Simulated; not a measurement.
**Ga₃Pt₂ on a mismatched substrate**

These are results of DFT r2SCAN, scalar-relativistic, plane waves, PAW, not measurements. Run with 500 eV cutoff, 12×12×8 k-mesh, Gaussian smearing of 0.10 eV, no spin polarisation.

Starting point, cell and atoms relaxed:

```
CELL_PARAMETERS angstrom
4.23805 0.00000 0.00000
-2.11902 3.67026 0.00000
0.00000 0.00000 5.26009
ATOMIC_POSITIONS crystal
Ga 0.00000 0.00000 0.00000
Ga 0.33333 0.66667 0.64349
Ga 0.66667 0.33333 0.35651
Pt 0.33333 0.66667 0.16692
Pt 0.66667 0.33333 0.83308
```

The a-b plane is strained alike in both directions, as on a substrate, while c and the atoms relax within the symmetry that the strain leaves. Stress is positive in compression; energies are free energies at the smearing used, per atom. In a metal the modulus and the response of c depend on the k mesh and the smearing, and in simple metals such as Al they can be off by tens of per cent.

Spin–orbit coupling is left out, which can shift energies with elements as heavy as these.

| strain (%) | c (Å) | σ in plane (GPa) | ΔE (meV/atom) |
| --- | --- | --- | --- |
| -1.5 | 5.3573 | 2.71 | 3.92 |
| +0.0 | 5.2601 | 0.02 | 0.00 |
| +1.5 | 5.1723 | -2.23 | 3.09 |
| +3.0 | 5.1113 | -4.89 | 14.05 |

Problem. Get the biaxial modulus twice, from the stresses and from the energies of the innermost pair.

Solution. From stress: M = −Δσ/Δε = (2.71 − (-2.23)) / 0.030 = 164 GPa. Two in-plane directions each store σε/2, so the energy density is Mε²: M = (mean ΔE)/(V ε²) = 3.50 meV / (16.364 Å³ × 0.015²) × 0.16022 GPa Å³/meV = 152 GPa. The two differ by 7 %: energies of a few meV carry noise.

Problem. How does c respond, and up to what thickness can a film with 1 % or 2 % misfit stay coherent on a thick substrate?

Solution. c answers with ε_c = −1.17 ε. In an isotropic solid that ratio is 2ν/(1 − ν), so ν = r/(2 + r) = 0.37. A film of thickness h stores Mε²h per area, 16.4 mJ/m² per nm at 1 %. The Matthews–Blakeslee balance for pure edge misfit dislocations, h = b/(8πf(1 + ν)) × (ln(h/b) + 1), with b taken as the in-plane vector a = 4.24 Å, solved by iteration, gives 4.0 nm at f = 1 % and 1.3 nm at 2 %. This is an isotropic estimate in which the moduli cancel; the real Burgers vector, glide system, anisotropy and slow kinetics can shift it by a factor of a few, mostly upward.

Wall times with 5 atoms in the input, where recorded: r2SCAN single point, 64 s; r2SCAN cell relaxation (3 runs), 4.4 to 5.4 min each. They ran on one thread of Arm Neoverse V1. Launch command: `dft run input.yaml --threads 1 --pin off --max-ram 2560MiB --backend cpu --events-out ev --progress --plain --runs-dir out`. Each time covers all that its run computed. The hosts were shared with other jobs. The program was a development build.
